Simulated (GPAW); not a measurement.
# EuS (Fm-3m) in GPAW: single point with PBE

Aim: the single point of EuS with PBE.

All numbers are computed with GPAW 26.7.0; they aren't measurements. Logs are shortened: lines on timing, memory, paths and dates and some standing lists are left out, and cuts for length are marked. The log counts tension as positive stress, the text compression.

**The experiment to reproduce.**

“Crystal-field mediated electronic transitions of EuS up to 35 GPa”, 2022, pmc:8786971 reports, for a powder of EuS at 300 K: band gap 1.72 eV (optical).

How close the calculation comes is told below.

### Step 1. The crystal as given

Symmetry: Fm-3m, No. 225, cubic system. Conventional cell: a = 5.957 Å, b = 5.957 Å, c = 5.957 Å, α = 90.00°, β = 90.00°, γ = 90.00°. Eu (site symmetry m-3m) has 6 S at 2.98 Å as nearest neighbours. S (site symmetry m-3m) has 6 Eu at 2.98 Å as nearest neighbours.

### Step 2. Single point, PBE, collinear spin, ferromagnetic start

Input file run.py:

```python
from ase import Atoms
from ase.dft.bandgap import bandgap
from ase.io import write
from ase.units import GPa
from gpaw import GPAW, PW

atoms = Atoms(['Eu', 'S'],
              cell=[[0.0, 2.9785, 2.9785],
                    [2.9785, 0.0, 2.9785],
                    [2.9785, 2.9785, 0.0]],
              scaled_positions=[[0.0, 0.0, 0.0],
                                [0.5, 0.5, 0.5]],
              pbc=True)
atoms.set_initial_magnetic_moments([8.5, 0.0])

calc = GPAW(mode=PW(800),
            xc='PBE',
            kpts={'size': (8, 8, 8), 'gamma': True},
            occupations={'name': 'fermi-dirac', 'width': 0.05},
            nbands=25,
            convergence={'density': 1e-05, 'energy': 1e-05},
            maxiter=150,
            txt='gpaw.txt')
atoms.calc = calc
energy = atoms.get_potential_energy()
forces = atoms.get_forces()
stress = atoms.get_stress()
calc.write('gs.gpw')
write('result.traj', atoms)
print(f'Energy: {energy:.6f} eV')
print('Forces (eV/A):')
print(forces.round(4))
print('Stress (GPa):', (stress / GPa).round(3))
print('Moments:', calc.get_magnetic_moments().round(3))
print('Fermi level:', round(calc.get_fermi_level(), 4), 'eV')
print(f'Gap: {bandgap(calc)[0]:.4f} eV, direct: {bandgap(calc, direct=True)[0]:.4f} eV')
```

Potentials or basis: GPAW PAW data sets (gpaw-data 1.2.1), pw.

Started as:

```bash
$ OMP_NUM_THREADS=1 python run.py
```

gpaw.txt:

```text
__  _  _
 | _ |_)|_||  |
 |__||  | ||/\| - 26.7.0

Input parameters:
  mode=PW(ecut=800.0),
  convergence={'density': 1e-05, 'energy': 1e-05},
  kpts=MonkhorstPack(size=(8, 8, 8), gamma=True),
  maxiter=150,
  nbands=25,
  occupations=Occupations(name='fermi-dirac', width=0.05),
  xc=XC(name='PBE')

Diagonalizing LCAO Hamiltonian
Converting LCAO to pw mode

                S

       Eu

Atoms  # Å, Bohr magnetons
|   | symbol |        x |        y |        z |    initial magnetic moments |
|---|--------|----------|----------|----------|-----------------------------|
| 0 |     Eu | 0.000000 | 0.000000 | 0.000000 | ( 0.0000,  0.0000,  8.5000) |
| 1 |      S | 2.978500 | 2.978500 | 2.978500 | ( 0.0000,  0.0000,  0.0000) |

Unit cell  # Å
| periodic |        x |        y |        z |  lengths |    angles |
|----------|----------|----------|----------|----------|-----------|
|      yes | 0.000000 | 2.978500 | 2.978500 | 4.212235 | 60.000000 |
|      yes | 2.978500 | 0.000000 | 2.978500 | 4.212235 | 60.000000 |
|      yes | 2.978500 | 2.978500 | 0.000000 | 4.212235 | 60.000000 |

Number of symmetries: 48
Symmetry operations  # r_c * U_cc + t_c -> r_c
|    | kind |            matrix            |
|----|------|------------------------------|
|  0 |  σ   |  1, 0, 0,  1, 0,-1,  1,-1, 0 |
|  1 |  C2  |  1, 0, 0,  1,-1, 0,  1, 0,-1 |
|  2 |  E   |  1, 0, 0,  0, 1, 0,  0, 0, 1 |
|  3 |  σ   |  1, 0, 0,  0, 0, 1,  0, 1, 0 |
|  4 |  C4  |  1, 0,-1,  1, 0, 0,  1,-1, 0 |
|  5 |  S6  |  1, 0,-1,  1,-1, 0,  1, 0, 0 |
|  6 |  σ   |  1, 0,-1,  0, 1,-1,  0, 0,-1 |
|  7 |  C3  |  1, 0,-1,  0, 0,-1,  0, 1,-1 |
|  8 |  S6  |  1,-1, 0,  1, 0, 0,  1, 0,-1 |
|  9 |  C4  |  1,-1, 0,  1, 0,-1,  1, 0, 0 |
| 10 |  C3  |  1,-1, 0,  0,-1, 1,  0,-1, 0 |
| 11 |  σ   |  1,-1, 0,  0,-1, 0,  0,-1, 1 |
| 12 |  σ   |  0, 1, 0,  1, 0, 0,  0, 0, 1 |
| 13 |  C4  |  0, 1, 0,  0, 1,-1, -1, 1, 0 |
| 14 |  C3  |  0, 1, 0,  0, 0, 1,  1, 0, 0 |
| 15 |  S6  |  0, 1, 0, -1, 1, 0,  0, 1,-1 |
| 16 |  C2  |  0, 1,-1,  1, 0,-1,  0, 0,-1 |
| 17 |  σ   |  0, 1,-1,  0, 1, 0, -1, 1, 0 |
| 18 |  S4  |  0, 1,-1,  0, 0,-1,  1, 0,-1 |
| 19 |  C4  |  0, 1,-1, -1, 1, 0,  0, 1, 0 |
| 20 |  C3  |  0, 0, 1,  1, 0, 0,  0, 1, 0 |
| 21 |  σ   |  0, 0, 1,  0, 1, 0,  1, 0, 0 |
| 22 |  S6  |  0, 0, 1,  0,-1, 1, -1, 0, 1 |
| 23 |  C4  |  0, 0, 1, -1, 0, 1,  0,-1, 1 |
| 24 |  S4  |  0, 0,-1,  1, 0,-1,  0, 1,-1 |
| 25 |  C3  |  0, 0,-1,  0, 1,-1,  1, 0,-1 |
| 26 |  C2  |  0, 0,-1,  0,-1, 0, -1, 0, 0 |
| 27 |  S6  |  0, 0,-1, -1, 0, 0,  0,-1, 0 |
| 28 |  S4  |  0,-1, 1,  1,-1, 0,  0,-1, 0 |
| 29 |  C4  |  0,-1, 1,  0, 0, 1, -1, 0, 1 |
| 30 |  C2  |  0,-1, 1,  0,-1, 0,  1,-1, 0 |
| 31 |  σ   |  0,-1, 1, -1, 0, 1,  0, 0, 1 |
| 32 |  C3  |  0,-1, 0,  1,-1, 0,  0,-1, 1 |
| 33 |  S6  |  0,-1, 0,  0, 0,-1, -1, 0, 0 |
| 34 |  S4  |  0,-1, 0,  0,-1, 1,  1,-1, 0 |
| 35 |  C2  |  0,-1, 0, -1, 0, 0,  0, 0,-1 |
| 36 |  C2  | -1, 1, 0,  0, 1, 0,  0, 1,-1 |
| 37 |  S6  | -1, 1, 0,  0, 1,-1,  0, 1, 0 |
| 38 |  S4  | -1, 1, 0, -1, 0, 1, -1, 0, 0 |
| 39 |  C3  | -1, 1, 0, -1, 0, 0, -1, 0, 1 |
| 40 |  S6  | -1, 0, 1,  0, 0, 1,  0,-1, 1 |
| 41 |  C2  | -1, 0, 1,  0,-1, 1,  0, 0, 1 |
| 42 |  C3  | -1, 0, 1, -1, 1, 0, -1, 0, 0 |
| 43 |  S4  | -1, 0, 1, -1, 0, 0, -1, 1, 0 |
| 44 |  C2  | -1, 0, 0,  0, 0,-1,  0,-1, 0 |
| 45 |  i   | -1, 0, 0,  0,-1, 0,  0, 0,-1 |
| 46 |  σ   | -1, 0, 0, -1, 1, 0, -1, 0, 1 |
| 47 |  C2  | -1, 0, 0, -1, 0, 1, -1, 1, 0 |

BZ-sampling:
  Number of BZ points: 512
  Number of IBZ points: 29

  Monkhorst-Pack size: [8, 8, 8]
  Monkhorst-Pack shift: [0.0625, 0.0625, 0.0625]

K-points  # in reciprocal-cell coordinates
|     |                                coordinates |     weight |
|-----|--------------------------------------------|------------|
|   0 | (  0.00000000,   0.00000000,   0.00000000) | 0.00195312 |
|   1 | (  0.12500000,   0.12500000,   0.00000000) | 0.01171875 |
|   2 | (  0.12500000,   0.12500000,   0.12500000) | 0.01562500 |
|   3 | (  0.25000000,   0.12500000,   0.12500000) | 0.02343750 |
|   4 | (  0.25000000,   0.25000000,   0.00000000) | 0.01171875 |
|   5 | (  0.25000000,   0.25000000,   0.12500000) | 0.04687500 |
|   6 | (  0.25000000,   0.25000000,   0.25000000) | 0.01562500 |
|   7 | (  0.37500000,   0.25000000,  -0.37500000) | 0.04687500 |
|   8 | (  0.37500000,   0.25000000,   0.12500000) | 0.04687500 |
|   9 | (  0.37500000,   0.25000000,   0.25000000) | 0.04687500 |
| ... |                                            |            |
|  28 | (  0.50000000,   0.50000000,   0.50000000) | 0.00781250 |

Plane wave coefficients: 2733
Cutoff: 800.0 eV

Spin-components: 2 (collinear spins)
Bands:           25
Projectors:      13
Spin-degeneracy: 1
Datatype:        complex128

Parallelization:
  kpt:    1
  domain: 1
  band:   1

Density:
  Valence electrons: 23.0
  Components: 2
  Grid points: [28 28 28]
  Charge: 0.0  # |e|

Potential:
  Grid points: [28 28 28]

species:
  Eu:
    name:    Europium
    Z:       63.0
    valence: 17
    core:    46
    charge:  0.0  # [|e|]
    compensation charges:
      type: gauss
      rc: 0.35  # [Å]
      lmax: 2
    cutoffs:
      filter: 1.17  # [Å]
      core: 1.91  # [Å]
    projectors
    | kind |    occ | energy [eV] | rcut [Å] |
    |------|--------|-------------|----------|
    |   5s |  2.000 |     -44.666 |    1.164 |
    |   6s |  2.000 |      -3.623 |    1.164 |
    |   5p |  6.000 |     -23.775 |    1.164 |
    |   6p |  0.000 |      -1.197 |    1.164 |
    |   5d |  0.000 |      -1.557 |    1.164 |
    |   4f |  7.000 |      -2.712 |    1.164 |
    |    d |        |      25.654 |    1.164 |
    |    f |        |      24.500 |    1.164 |

    Using partial waves for Eu as LCAO basis

  S:
    name:    Sulfur
    Z:       16.0
    valence: 6
    core:    10
    charge:  0.0  # [|e|]
    compensation charges:
      type: gauss
      rc: 0.24  # [Å]
      lmax: 2
    cutoffs:
      filter: 1.77  # [Å]
      core: 1.66  # [Å]
    projectors
    | kind |    occ | energy [eV] | rcut [Å] |
    |------|--------|-------------|----------|
    |   3s |  2.000 |     -17.254 |    0.974 |
    |   3p |  4.000 |      -7.008 |    0.979 |
    |    s |        |       9.957 |    0.974 |
    |    p |        |      20.203 |    0.979 |
    |    d |        |       0.000 |    0.900 |

    Using partial waves for S as LCAO basis

Reference energy: -305938.431509  # eV

eigensolver:
  PPCG
  Converge bands: occupied
  niter=2

density mixing:
  MSR1-Mixer
  Pratt-step length: 0.05
  Maximum mixing coefficient: 0.75
  Old densities: 10
  SVD Regularization: 0.005
  Good broyden scale: 1.0
  Trust region scale: 1.0
  Backstep threshold: 4.0
  History deletion threshold: 6.0
  Fourier metric: weight=20.0, sigma=0.015

occupation numbers:
  Fermi-Dirac:
    width: 0.0500  # eV

poisson solver:
  ecut: 6400.0  # eV

xc functional:
  name: PBE with 2 nearest neighbor stencil

convergence criteria:
- Maximum integral of absolute [dens]ity change: 1e-05 electrons / valence electron
- Maximum [total energy] change in last 3 cyles: 1e-05 eV / valence electron
- Maximum integral of absolute [eigenst]ate change: 4e-08 eV^2 / valence electron
maximum number of iterations: 150

SCF iterations
|iter     | |      energy | eigst |  dens |  magmom |
|---------|-|-------------|-------|-------|---------|
|iter:   1| |  -20.168846 | -0.28 |       |  +8.1872|
|iter:   2| |  -18.474328 | -1.26 | -0.62 |  +8.0816|
|iter:   3| |  -18.326564 | -2.20 | -1.00 |  +7.9983|
|iter:   4| |  -18.340166 | -1.68 | -1.08 |  +7.6735|
|iter:   5| |  -18.389243 | -3.34 | -1.11 |  +7.4539|
|iter:   6| |  -18.353378 | -2.60 | -1.20 |  +7.1921|
|iter:   7| |  -18.347786 | -2.49 | -1.51 |  +6.9904|
|iter:   8| |  -18.347237 | -4.00 | -2.12 |  +6.9843|
|iter:   9| |  -18.348349 | -3.92 | -2.42 |  +6.9793|
|iter:  10| |  -18.348227 | -5.66 | -2.62 |  +6.9778|
|iter:  11| |  -18.347941 | -5.15 | -2.78 |  +6.9776|
|iter:  12| |  -18.347835 | -5.77 | -3.38 |  +6.9789|
|iter:  13| |  -18.347847c| -7.30 | -3.70 |  +6.9802|
|iter:  14| |  -18.347852c| -7.46c| -4.09 |  +6.9811|
|iter:  15| |  -18.347852c| -8.34c| -5.00c|  +6.9812|

Converged in 15 steps
Energy contributions relative to reference atoms: (reference = -305938.431509)

Energy contributions:
  Kinetic:          15.353055
  Coulomb:         -14.767117
  Zero:              0.148325
  External:          0.000000
  Xc:              -19.077025
  Entropy:          -0.010181
  Spinorbit:         0.000000
  ----------------------------
  Free energy:     -18.352942
  Extrapolated:    -18.347852

dipole moment: (-33.022462, -33.022462, -33.022462)  # |e|*Ang

Total magnetic moment: (0.000000, 0.000000, 6.981158)

Local magnetic moments
|        x |        y |         z |
|----------|----------|-----------|
| 0.000000 | 0.000000 |  6.614609 |  # Eu   0
| 0.000000 | 0.000000 | -0.058215 |  # S    1

Fermi level: 8.066
Eigenvalues  # (at kpt = [0.000, 0.000, 0.000])
| band index |      eig [eV] | occ [0-1] |      eig [eV] | occ [0-1] |
|------------|---------------|-----------|---------------|-----------|
|          0 |       -33.409 |     1.000 |       -30.321 |     1.000 |
|        ... |               |           |               |           |
|          2 |       -12.126 |     1.000 |        -9.822 |     1.000 |
|          3 |       -12.126 |     1.000 |        -9.822 |     1.000 |
|          4 |        -5.428 |     1.000 |        -5.420 |     1.000 |
|          5 |         5.288 |     1.000 |         5.436 |     1.000 |
|          6 |         5.288 |     1.000 |         5.436 |     1.000 |
|          7 |         5.288 |     1.000 |         5.436 |     1.000 |
[... 8 lines left out ...]
|         16 |         9.149 |     0.000 |        12.537 |     0.000 |
|         17 |         9.149 |     0.000 |        12.537 |     0.000 |
|        ... |               |           |               |           |
|         24 |        20.566 |     0.000 |        21.306 |     0.000 |

No gap
No difference between direct/indirect transitions

Forces  # eV/Ang
|       x |       y |       z |
|---------|---------|---------|
| 0.00000 | 0.00000 | 0.00000 |  # Eu   0
| 0.00000 | 0.00000 | 0.00000 |  # S    1

Stress tensor  # eV/Ang^3
|        x |         y |         z |
|----------|-----------|-----------|
| 0.015041 |  0.000000 |  0.000000 |
| 0.000000 |  0.015041 | -0.000000 |
| 0.000000 | -0.000000 |  0.015041 |

# Writing to gs.gpw (mode='')
```

Run time: 2.2 min. Hardware: 1 thread of Arm Neoverse V1, shared host; peak memory 0.28 GiB.

What came out:

- Free energy: -18.3529 eV
- Pressure: -2.4 GPa
- Band gap on the k mesh: none (metal or under the smearing width)
- Net moment: 6.98 μB per cell
- Site moments: Eu +6.61; S -0.06 μB

Levels at points of the mesh, in eV from the Fermi level:
Spin up:
```csv
k point,band 13,band 14,band 15,band 16,band 17,band 18
"(0.00, 0.00, 0.00)",0.02,0.02,0.02,0.80,1.08,1.08
"(0.50, 0.50, 0.00)",-0.33,-0.31,-0.12,-0.12,3.09,3.23
"(0.50, 0.50, 0.50)",-0.32,-0.30,-0.27,2.92,3.23,3.66
```
Spin down:
```
           k point  band 4  band 5  band 6  band 7  band 8  band 9  band 10  band 11  band 12  band 13
(0.00, 0.00, 0.00)  -17.89  -13.49   -2.63   -2.63   -2.63    1.40     1.84     1.84     1.84     2.72
(0.50, 0.50, 0.00)  -18.01  -13.15   -3.77   -2.98   -2.98   -0.16     3.90     3.95     4.15     4.24
(0.50, 0.50, 0.50)  -17.92  -12.53   -5.15   -3.76   -3.76    2.82     4.00     4.00     4.03     4.31
```

Caveat: one-centre terms of the f shell are cut off; spin-orbit coupling is left out, which moves the levels of the heavy elements; a cell with one magnetic atom can't hold antiferromagnetic order, which such compounds often take; without U or exact exchange the f levels are misplaced, which can close gaps and shift moments and volumes.

### Step 3. Against experiment

Step 2. Against the measured gap of EuS, 1.72 eV (optical; 300 K; powder; “Crystal-field mediated electronic transitions of EuS up to 35 GPa”, 2022, pmc:8786971), the calculated 0.00 eV is off by -1.72 eV. So large a miss can be the level of theory's own, or it may mean another phase, state or a wrong row. Spin-orbit coupling on Eu is left out. The value is that of PBE on a finite k mesh, which can miss the band edges, without temperature or zero-point motion. Semilocal functionals fall short of measured gaps as a rule. The run's magnetic order (collinear spin, ferromagnetic start) needn't be the measured crystal's.
